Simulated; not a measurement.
# NiO2: the effect of functional

NiO2:

```
Ni O
1.0
     2.42134   -1.39761    0.00000
     2.42134    1.39761    0.00000
    -1.59653    0.00000    4.49493
Ni O
1 2
Direct
  0.00000 0.00000 0.00000
  0.26200 0.26200 0.76900
  0.73800 0.73800 0.23100
```

The cell isn't the ideal one: volume scaled by 0.98.

Alike in all runs:

* Program: an electronic-structure code
* Task: single point
* Potentials or basis: all-electron LAPW, scalar-relativistic
* Cutoff: 423 eV (chosen from the basis error)
* Basis error allowed: 0.002 eV/atom
* k mesh: 11 × 11 × 6
* Occupations: fermi-dirac, width 0.05 eV
* Spin: collinear spin, ferromagnetic start
* Starting moments: [1.0, 0.0, 0.0] μB

| functional | gap on the mesh (eV) | pressure (GPa) | largest force (eV/Å) |
| --- | --- | --- | --- |
| LDA | 0.63 | -21.0 | 2.25 |
| PBEsol | 0.70 | -14.5 | 1.94 |
| r2SCAN | ? | ? | ? |

Task: What does the run with functional r2SCAN give?

Result: gap on the mesh 1.17 eV; pressure -15.3 GPa; largest force 2.03 eV/Å.

Caveats: an odd mesh through Γ misses points on the zone boundary, where band edges often lie; forces of over 1 eV/Å show positions far from the minimum, so gaps and moduli don't describe the material at rest; the starting moments weren't kept.

Wall time of the runs with 3 atoms in the input: PBEsol single point, 52 s; LDA single point, 68 s; r2SCAN single point, 84 s. They ran on 4 threads of Intel Xeon at 2.7 GHz. The times give a sense of scale, and aren't a controlled comparison. The hosts were shared, so the times are rough. The program was a development build.
